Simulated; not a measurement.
Runs of the program on TiIN. It takes space group Pmmn (No. 59, orthorhombic). The conventional cell has a = 3.515 Å, b = 3.941 Å, c = 8.955 Å, α = 90.00°, β = 90.00°, γ = 90.00°. I (site symmetry mm2) has 2 Ti at 2.74 Å and 1 N at 3.09 Å as nearest neighbours. Ti (site symmetry mm2) has 4 N at 2.01 to 2.02 Å as nearest neighbours. N (site symmetry mm2) has 4 Ti at 2.01 to 2.02 Å as nearest neighbours.

| cell | target pressure (GPa) | gap on the mesh (eV) | pressure (GPa) |
| --- | --- | --- | --- |
| relaxed to 10 GPa | 10 | 0.16 | 10.0 |
| relaxed to 2 GPa | 2 | 0.16 | 2.0 |
| relaxed to 30 GPa | 30 | 0.26 | 30.0 |
| relaxed | - | 0.19 | 0.0 |
| relaxed to 20 GPa | 20 | (a) | 20.0 |
| relaxed to 5 GPa | 5 | 0.15 | 5.0 |

Alike in all rows: task relaxation of cell and atoms; level PBEsol; potentials or basis built-in PAW; no spin polarisation; k mesh 6 × 5 × 3; cutoff (eV) 420; smearing fermi-dirac 0.05 eV.

**Question.** Estimate the missing entries.

**Answer.** (a) 0.21.

Caveats: odd divisions of the mesh miss points on the zone boundary, where band edges often lie, so the gap on the mesh can be too wide; the plane-wave basis is chosen anew once the cell has moved, so the energies of steps on either side of that aren't comparable; spin-orbit coupling is left out, which moves the levels of the heavy elements; this functional lacks dispersion, which binds the layers, so the pressure and a relaxed spacing across them are unreliable; the PAW data sets come from PBE, with cores solved anew for the run's functional, which leaves a small shift of forces and pressure.

A k mesh can miss the band edges, and the runs leave out spin-orbit coupling on I.

Runs at the PBE level aren't shown here.

Run times: 6 timed runs behind this (PBEsol cell relaxation; inputs of 6 atoms) took 29 to 45 s of wall time each (median 42 s), on 2 threads of Arm Neoverse V2. Launch command: `dft run input.yaml --threads 2 --pin off --max-ram 5632MiB --backend cpu --events-out ev --progress --plain --runs-dir out`. The hosts were shared, so the times are rough. The program was a development build.
